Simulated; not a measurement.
**What P2W must beat in the P–W system**

All numbers below come from DFT PBE, scalar-relativistic, plane waves, PAW. All cells share a 420 eV cutoff and Γ-centred k meshes spaced at most about 0.3 Å⁻¹ (about 0.25 or finer for metals, 2π included). No spin polarisation.

Formation energies are uncorrected and refer to the elements' standard structures at the same level. The references include black phosphorus.

All energies are static (0 K, no zero-point motion). Spin–orbit coupling, which can matter for W, is left out. The reference form of P is held partly by dispersion forces, which this level lacks.

The table holds the lowest structure computed at each composition within 0.1 eV/atom of the hull, and the phase in question; other known phases may be missing.

```csv
phase,form,source,x(W),ΔE_f (eV/atom)
P,element,-,0.0000,-0.001
P2W,Cmc2_1,COD,0.3333,?
PW,"MnP type, Pnma",COD,0.5000,-0.390
PW3,I-42m,Materials Project,0.7500,-0.132
W,element,-,1.0000,0.000
```

The lowest database cell of P (-0.001) lies slightly below the reference, hence the non-zero entry.

Problem. Below what formation energy would P2W be stable against the other rows?

Solution. The lowest mixture at x = 0.3333 joins P (x = 0.0000) and PW (x = 0.5000). The lever rule gives a share t = (0.3333 − 0.0000)/(0.5000 − 0.0000) = 0.667 of the atoms in PW, so the tie line stands at -0.001 + 0.667 × (-0.390 − (-0.001)) = -0.260 eV/atom.

Problem. Does it get there?

Solution. The cell (Cmc2_1; a = 3.187 Å, b = 11.213 Å, c = 5.005 Å) has -0.406 eV/atom, 146 meV/atom below the line. So it is stable against the phases computed.
